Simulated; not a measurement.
The system is Cs.

```
CELL_PARAMETERS angstrom
-3.12847 3.12847 3.12847
3.12847 -3.12847 3.12847
3.12847 3.12847 -3.12847
ATOMIC_POSITIONS crystal
Cs 0.00000 0.00000 0.00000
```

- Program: an electronic-structure code
- Task: relaxation of cell and atoms
- Functional: PBEsol
- Dispersion: D3(BJ)
- Potentials or basis: built-in PAW
- Cutoff: 420 eV (not typed: the program's choice for these potentials)
- k mesh: 6 × 6 × 6
- Occupations: fermi-dirac, width 0.05 eV
- Spin: no spin polarisation

At the start: volume 122.48 Å³/atom.

Question: Where does the relaxation end?

Answer: It ends after 6 steps and the volume is 99.58 Å³/atom (-18.7 %); space group Im-3m (No. 229, to 0.05 Å).

Step by step:
```tsv
step	energy change (eV)	largest force (eV/Å)	volume (Å³)
1	0.0000	0.0000	122.48
2	-0.0028	0.0000	121.05
3	-0.0257	0.0000	104.14
4	-0.0270	0.0000	98.37
5	-0.0271	0.0000	99.58
6	-0.0271	0.0000	99.58
```

Final structure:
```
CELL_PARAMETERS angstrom
-2.91988 2.91988 2.91988
2.91988 -2.91988 2.91988
2.91988 2.91988 -2.91988
ATOMIC_POSITIONS crystal
Cs 0.00000 0.00000 0.00000
```

Caveat: the volume moved by over 15 %; the plane-wave basis is chosen anew once the cell has moved, so the energies of steps on either side of that aren't comparable; pairwise dispersion overbinds metals, which lowers pressure and volume; the PAW data sets come from PBE, with cores solved anew for the run's functional, which leaves a small shift of forces and pressure.

Run time: the PBEsol+D3(BJ) cell relaxation behind this needed 5.1 s of wall time on 2 threads of Arm Neoverse V1, with a peak memory of 0.35 GiB. Launch command: `dft run input.yaml --threads 2 --pin off --max-ram 5632MiB --backend cpu --events-out ev --progress --plain --runs-dir out`. The host was shared, and the program was a development build.
